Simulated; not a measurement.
## Time against size: r2SCAN, supercells of SiO2, on 1 × H100

Program: an electronic-structure code. No other job shared the machine, and each run was timed once from launch to exit. Hardware: a node with eight NVIDIA H100 80GB cards and 96 AMD EPYC 7R13 cores. Times and memory are rounded to two significant figures, and ratios are formed from the unrounded values. A row is a single run, so small differences between rows aren't established. System services beside the runs took up to 2 cores (rounded up). Precision is the program's default, which can work at lower precision in parts of a run. Card memory is the largest of readings taken every 0.4 s, so short peaks can be missed, and it isn't given for runs under about 3 s. It shows what a run took, which needn't be the least that it can run in: the program holds more work at once where threads and free memory allow.

The smallest member is SiO2 (I-42d), atoms displaced at random by about 0.04 Å along each cell vector. Its input:

```yaml
crystal:
  lattice:
    - [-2.477290, 2.477290, 3.655671]
    - [2.477290, -2.477290, 3.655671]
    - [2.477290, 2.477290, -3.655671]
  atoms:
    - { symbol: Si, position: [0.018471, -0.005236, 0.003119] }
    - { symbol: Si, position: [0.751157, 0.256598, 0.488924] }
    - { symbol: O, position: [0.371723, 0.215850, 0.338297] }
    - { symbol: O, position: [0.965120, 0.620952, 0.844520] }
    - { symbol: O, position: [0.771051, 0.128334, 0.148889] }
    - { symbol: O, position: [0.849738, 0.037620, 0.650118] }
kpoints:
  mp_grid: { grid: [1, 1, 1] }
hamiltonian:
  xc: r2scan
  pseudopotentials: { paw: { folder: soft_1 } }
scf:
  occupations: { method: fixed }
output: { forces: true }
```

The program chose a cutoff of 500 eV. The folder soft_1 holds one of the program's own sets of PAW files, generated with PBE and used with every functional where the input names it. For this functional the program regenerates the frozen cores at set-up.

Command, without the flags for output files and display:

```bash
dft run input.yaml --backend cuda --devices 1
```

```csv
atoms,electrons,k mesh,k points,plane waves,dense FFT grid,bands at the start,SCF iterations,threads,wall time,SCF clock,outside it,host memory (GiB),fullest card (GiB),remarks
6,32,1×1×1,1,2269,40×40×40,22,8,22,1.7 s,0.18 s,1.5 s,1.0,,bands 22→20
12,64,1×1×1,1,4561,40×40×75,44,9,44,1.9 s,0.26 s,1.6 s,1.1,,bands 44→37
24,128,1×1×1,1,9117,75×40×75,88,9,48,2.0 s,0.38 s,1.7 s,1.3,,bands 88→78
72,384,1×1×1,1,27395,75×75×120,264,9,48,2.6 s,0.82 s,1.7 s,1.5,,bands 264→248
108,576,1×1×1,1,41015,120×75×120,396,9,48,3.1 s,1.2 s,1.8 s,1.7,6.0,bands 396→376
216,1152,1×1×1,1,82033,120×120×150,792,10,48,5.0 s,2.7 s,2.3 s,2.2,11,bands 792→760
384,2048,1×1×1,1,145601,150×150×150,1408,10,48,8.9 s,6.1 s,2.8 s,3.0,22,bands 1408→1358
750,4000,1×1×1,1,284623,192×192×192,2750,11,48,32 s,24 s,7.8 s,5.6,70,card 70 of 80 GiB; bands 2750→2659
```

The SCF clock is the program's own. It runs from the start of the first SCF loop to the final result and holds forces, stress, later SCFs and response steps. Outside it lie start-up, exit and the set-up ahead of the first loop, which depends on the cell and the method.

Runs at Γ alone can use real arithmetic, which is cheaper than at other k points.

«bands a→b»: once the levels showed a gap the program dropped high empty bands and went on with b of the a at the start. «card a of b GiB» or «host a of b GiB»: the run took three quarters or more of a card's memory (or the program reckoned to fill 85 % of what was free), or 60 % or more of the host memory that it had. The program fits its work to the free memory, so such a run may be limited by memory even where its log doesn't say so. Rows whose remarks tell of memory aren't like for like with rows without. Of long logs only the start and the end were kept, so a limit that memory set in between can be missed.

One k point is too coarse a mesh for the properties of small cells; the series shows cost alone.

The threads change along the series too.

Of the smallest member's 1.7 s, 1.5 s lies outside the SCF clock, so the wall time grows less with size than the clocked work: from 6 to 384 atoms the wall time changes by a factor of 5.4, and the time on the SCF clock by 34. The smallest member has under 2 s on the SCF clock, so these factors are rough.

Question: How long does the member with 480 atoms take (1×1×1 mesh, 1 k point, 182237 plane waves, 1760 bands)?

Answer: 14 s, in 11 SCF iterations, with 3.6 GiB of host memory and 31 GiB on the fullest card. Of the wall time 9.9 s is on the SCF clock and 3.7 s outside. Remarks: bands 1760→1699.
